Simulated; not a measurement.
The system is CuNi.

```
Cu Ni
1.0
     1.23899    0.71533    4.07152
    -1.23899    0.71533    4.07152
     0.00000   -1.43066    4.07152
Cu Ni
1 1
Direct
  0.00000 0.00000 0.00000
  0.50000 0.50000 0.50000
```

The cell comes from a database or a generator and needn't be the stable form of this composition.

| Item | Value |
| --- | --- |
| Program | unnamed code |
| Task | relaxation of cell and atoms |
| Functional | revPBE |
| Potentials or basis | built-in PAW |
| Cutoff | 420 eV (not typed: the program's choice for these potentials) |
| k mesh | 12 × 12 × 12 |
| Occupations | fermi-dirac, width 0.05 eV |
| Spin | collinear spin, ferromagnetic start |
| Starting moments | [0.6, 1.0] μB |

At the start: volume 10.83 Å³/atom.

Problem. How do energy, volume and symmetry change on relaxing?

Solution. It ends after 7 steps and the volume is 11.57 Å³/atom (+6.9 %); space group R-3m (No. 166, to 0.05 Å); moment 0.00 μB per cell.

Step by step:
| step | energy change (eV) | largest force (eV/Å) | volume (Å³) |
| --- | --- | --- | --- |
| 1 | 0.0000 | 0.0000 | 21.65 |
| 2 | -0.0385 | 0.0000 | 22.32 |
| 3 | -0.0534 | 0.0000 | 23.05 |
| 4 | -0.0536 | 0.0000 | 23.15 |
| 5 | -0.0544 | 0.0000 | 23.15 |
| 6 | -0.0544 | 0.0000 | 23.14 |
| 7 | -0.0544 | 0.0000 | 23.14 |

Final structure:
```
CELL_PARAMETERS angstrom
1.26541 0.73058 4.17196
-1.26541 0.73058 4.17196
0.00000 -1.46117 4.17196
ATOMIC_POSITIONS crystal
Cu 0.00000 0.00000 0.00000
Ni 0.50000 0.50000 0.50000
```

Caveat: the plane-wave basis is chosen anew once the cell has moved, so the energies of steps on either side of that aren't comparable; the PAW data sets come from PBE, with cores solved anew for the run's functional, which leaves a small shift of forces and pressure; the starting moments weren't kept.

Run time: the revPBE cell relaxation behind this (2 atoms in its input) took 2.3 min of wall time on 2 threads of Intel Xeon at 2.5 GHz (Skylake/Cascade Lake), with a peak memory of 0.5 GiB. Command: `dft run input.yaml --threads 2 --pin off --max-ram 5632MiB --backend cpu --events-out ev --progress --plain --runs-dir out`. The host was shared, and the program was a development build.
